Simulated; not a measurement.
A plane-wave DFT run (scalar-relativistic PAW potentials unless the input names others): input and command.

```yaml
crystal:
  lattice:
    - [3.0609398175, 0.0, 0.0]
    - [-1.5304699087, 2.6508516414, 0.0]
    - [0.0, 0.0, 4.80732457]
  atoms:
    - { symbol: Li, position: [0.33333333, 0.66666667, 0.38115426] }
    - { symbol: Li, position: [0.66666667, 0.33333333, 0.88115426] }
    - { symbol: F, position: [0.3418211683, 0.6836423465, 0.99384374] }
    - { symbol: F, position: [0.66666667, 0.33333333, 0.49384374] }
basis:
  ecutwfc: 420
kpoints:
  mp_grid: { grid: [9, 9, 6] }
hamiltonian:
  xc: pbesol
  hubbard: { sites: [{ species: Li, l: f, u_eff: 30.0 }] }
scf:
  occupations: { method: gaussian, width: 0.02 }
  max_iter: 75
output:
  forces: true
  eigenvalues: true
  stress: true
```

```bash
dft run input.yaml --threads 1 --pin off --max-ram 1331MiB --backend cpu --events-out ev --progress --plain --runs-dir out
```

Problem. Will this input run?

Solution. The program refuses it, because of a U on a shell that isn't there (hamiltonian.hubbard: not typed → {"sites": [{"species": "Li", "l": "f", "u_eff": 30.0}]}). Without that key it is accepted.

Abridged log:
```
Error: inconsistent input (hamiltonian.hubbard.sites[].l, hamiltonian.hubbard.sites[].shell): the file of Li doesn't list 4f, and it can't be added: PBE doesn't bind the shell 4f of the free atom, whose level lies at +0.99 eV. Type an atom or ion with it (hamiltonian.pseudopotentials.projection_atoms), take another file or name another shell
```